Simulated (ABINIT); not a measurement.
A calculation with ABINIT 10.8.3 (patched build) of NaTiO2 (ASE script, structure from a P1 CIF):

The input run.py:

```python
import json, os
import numpy as np
from ase.units import GPa
from ase.calculators.abinit import Abinit, AbinitProfile
from ase.io import read

atoms = read('NaTiO2.cif')

profile = AbinitProfile(command='abinit', pp_paths=[os.path.abspath('pseudos')])
params = dict(
    pps='pawxml', xc='PBE',
    ecut=1088.4554,
    pawecutdg=1687.1059,
    kptopt=1,
    ngkpt=[10, 10, 10],
    nshiftk=1,
    shiftk=[0.0, 0.0, 0.0],
    ixc=11,
    nband=21,
    occopt=3,
    tsmear=0.05,
    nstep=100,
    tolvrs=1e-09,
    prtwf=0,
    prtden=0,
)

atoms.calc = Abinit(profile=profile, directory='run', **params)
energy = atoms.get_potential_energy()
forces = atoms.get_forces()
stress = atoms.get_stress()
print(f'energy {energy:.6f} eV')
print('forces (eV/A)')
print(np.round(forces, 5))
print('stress (GPa, Voigt, tension positive)', np.round(stress / GPa, 4))
json.dump(dict(energy=energy, forces=forces.tolist(), stress=stress.tolist(), cell=atoms.cell.tolist(), frac=atoms.get_scaled_positions(wrap=False).tolist()), open('results.json', 'w'))
```

File NaTiO2.cif:

```cif
data_NaTiO2
_cell_length_a 5.67239949
_cell_length_b 5.67239949
_cell_length_c 5.67239949
_cell_angle_alpha 30.80526085
_cell_angle_beta 30.80526085
_cell_angle_gamma 30.80526085
_space_group_name_H-M_alt 'P1'
_space_group_name_Hall 'P 1'
_space_group_IT_number 1
loop_
_space_group_symop_operation_xyz
'x,y,z'
loop_
_atom_site_label
_atom_site_type_symbol
_atom_site_symmetry_multiplicity
_atom_site_Wyckoff_symbol
_atom_site_fract_x
_atom_site_fract_y
_atom_site_fract_z
_atom_site_occupancy
Ti1 Ti 1 a 0.5000000000 0.5000000000 0.5000000000 1
Na1 Na 1 a 0.0000000000 0.0000000000 0.0000000000 1
O1 O 1 a 0.2361963900 0.2361963900 0.2361963900 1
O2 O 1 a 0.7638036100 0.7638036100 0.7638036100 1
```

Potentials or basis: JTH PAW PBE v2.0.

The run is started by

```sh
$ python run.py
```

The cell comes from a database or a generator and needn't be the stable form of this composition.

Write the same calculation in another form: native input, structure from a POSCAR.

As run:

run.abi

```
# Pseudopotentials
pp_dirpath "./"
pseudos "Ti.GGA_PBE-JTH.xml, Na.GGA_PBE-JTH.xml, O.GGA_PBE-JTH.xml"

# Structure
structure "poscar:POSCAR"
natom 4

# Plane-wave basis
ecut 40.0
pawecutdg 62.0

# k points
kptopt 1
ngkpt 10 10 10
nshiftk 1
shiftk 0.0 0.0 0.0

# Exchange and correlation
ixc 11

# Bands and occupations
nband 21
occopt 3
tsmear 0.05 eV

# SCF cycle
nstep 100
tolvrs 1.0e-9

# Output
iomode 3
prtwf 0
prtden 0
prteig 0
prtebands 0
```

Contents of POSCAR:

```
NaTiO2
1.0
    1.5065914500      0.8698309792      5.3990454898
   -1.5065914500      0.8698309792      5.3990454898
    0.0000000000     -1.7396619584      5.3990454898
Ti Na O
1 1 2
Direct
    0.5000000000      0.5000000000      0.5000000000  Ti
    0.0000000000      0.0000000000      0.0000000000  Na
    0.2361963900      0.2361963900      0.2361963900  O
    0.7638036100      0.7638036100      0.7638036100  O
```

Potentials or basis: JTH PAW PBE v2.0.

Run with:

```bash
$ abinit run.abi > log 2>&1
```

Both were run:

|  | ASE script, structure from a P1 CIF | native input, structure from a POSCAR |
| --- | --- | --- |
| Pressure | 2.5 GPa | 2.5 GPa |
| Largest force | 0.168 eV/Å | 0.168 eV/Å |
| Band gap on the k mesh | none (metal or under the smearing width) | none (metal or under the smearing width) |
| Valence electrons inside the program's atomic spheres | Ti 10.29; Na 7.64; O 4.56 | Ti 10.29; Na 7.64; O 4.56 |

Keys that steer only the numerical path or the files written may differ.

Caveat: an odd number of electrons without spin polarisation forces a metal; a magnetic or distorted state may lie lower; semilocal functionals often make such compounds metallic where correlation or magnetic order opens a gap, which also shifts bond lengths.

Timing: of two timed runs behind this (PBE single point; inputs of 4 atoms), the shorter needed 19 min of wall time and the longer 20 min, on one thread of Arm Neoverse V1. The hosts were shared with other jobs, which can slow a run.
